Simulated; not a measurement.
AgI (Iodargyrite):

```
I Ag
1.0
     4.59000    0.00000    0.00000
    -2.29500    3.97506    0.00000
     0.00000    0.00000    7.52000
I Ag
2 2
Direct
  0.33333 0.66667 0.50000
  0.66667 0.33333 0.00000
  0.33333 0.66667 0.13000
  0.66667 0.33333 0.63000
```

Base run:

- Program: an electronic-structure code
- Functional: LDA
- Potentials or basis: built-in PAW
- Cutoff: 420 eV (not typed: the program's choice for these potentials)
- k mesh: 7 × 7 × 4
- Occupations: fermi-dirac, width 0.05 eV
- Spin: no spin polarisation

Its results: band gap on the k mesh 1.09 eV, direct; pressure -2.4 GPa; largest force 0.077 eV/Å.

**Question.** The run is repeated on the same cell with these changes: functional from LDA to PBEsol. What comes out?

**Answer.** Band gap on the k mesh 1.24 eV, direct; pressure -0.7 GPa; largest force 0.079 eV/Å.

PBEsol binds less tightly than LDA, so the same cell stands under more pressure.

Caveats: spin-orbit coupling is left out, which moves the levels of the heavy elements; the PAW data sets come from PBE, with cores solved anew for the run's functional, which leaves a small shift of forces and pressure.

Wall times with 4 atoms in the input: PBEsol band structure, 12 s on 2 threads of Intel Xeon 6975P-C (Granite Rapids); LDA band structure, 69 s on one thread of Intel Xeon at 2.3 GHz. The times give a sense of scale, and aren't a controlled comparison. The hosts were shared, so the times are rough. The program was a development build.
